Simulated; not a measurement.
Pressure coefficients of CsH

```cif
data_structure
_symmetry_space_group_name_H-M 'Fm-3m'
_symmetry_Int_Tables_number 225
_cell_length_a 6.3760
_cell_length_b 6.3760
_cell_length_c 6.3760
_cell_angle_alpha 90.000
_cell_angle_beta 90.000
_cell_angle_gamma 90.000
_cell_volume 259.21
loop_
_atom_site_label
_atom_site_type_symbol
_atom_site_symmetry_multiplicity
_atom_site_Wyckoff_symbol
_atom_site_fract_x
_atom_site_fract_y
_atom_site_fract_z
_atom_site_occupancy
Cs1 Cs 4 a 0.00000 0.00000 0.00000 1
H1 H 4 b 0.50000 0.00000 0.00000 1
```

The runs use the primitive cell with vectors (0.000, 3.188, 3.188), (3.188, 0.000, 3.188), (3.188, 3.188, 0.000) Å, to which the k mesh refers.

It takes space group Fm-3m (No. 225, cubic). The conventional cell has a = 6.376 Å, b = 6.376 Å, c = 6.376 Å, α = 90.00°, β = 90.00°, γ = 90.00°. Cs (site symmetry m-3m) has 6 H at 3.19 Å as nearest neighbours. H (site symmetry m-3m) is surrounded by 6 Cs at 3.19 Å.

The cell is COD entry 9008622, as deposited and not checked against the literature; nothing was relaxed.

No spin–orbit coupling, which matters for the heavy atoms here.

Computed with an electronic-structure code, DFT, PBE, all-electron LAPW, scalar-relativistic.

Sampling and basis: a Γ-centred 8×8×8 k mesh, Fermi–Dirac smearing of 0.03 eV, basis error target 0.5 meV/atom, no spin polarisation.

The cell is scaled evenly with fractional coordinates held. Semilocal gaps are too small, but their slopes carry over better.

```json
{"V/V(cell)": "0.9500", "P (GPa)": "0.83", "gap on the k mesh (eV)": "2.268"}
{"V/V(cell)": "0.9750", "P (GPa)": "0.53", "gap on the k mesh (eV)": "2.300"}
{"V/V(cell)": "1.0000", "P (GPa)": "0.26", "gap on the k mesh (eV)": "2.329"}
{"V/V(cell)": "1.0250", "P (GPa)": "0.03", "gap on the k mesh (eV)": "2.355"}
```

From the rows at 0.9750 and 1.0250, what is the bulk modulus at the cell's volume?

B = −ΔP/Δln V = −[(0.03) − (0.53)]/0.05001 = 10.0 GPa.

What are the gap's volume deformation potential and pressure coefficient?

dEg/dln V = (2.355 − 2.300)/0.05001 = 1.10 eV, and dEg/dP = −(dEg/dln V)/B = -110 meV/GPa: pressure narrows the gap.

Predict the row at V/V(cell) = 1.0500. How far is a linear estimate of P off?

P = -0.18 GPa, gap 2.378 eV. The linear estimate P(cell) − B ln(V/V(cell)) = -0.23 GPa misses by 0.05 GPa, since the modulus falls on expansion.

Run times: 5 timed runs behind this (inputs of 2 atoms) took 3 to 8.9 s of wall time each (median 3.1 s), on one thread of Arm Neoverse V1. Launch command: `dft run input.yaml --threads 1 --pin off --max-ram 2048MiB --backend cpu --events-out ev --progress --plain --runs-dir out`. The hosts were shared, and the program was a development build.
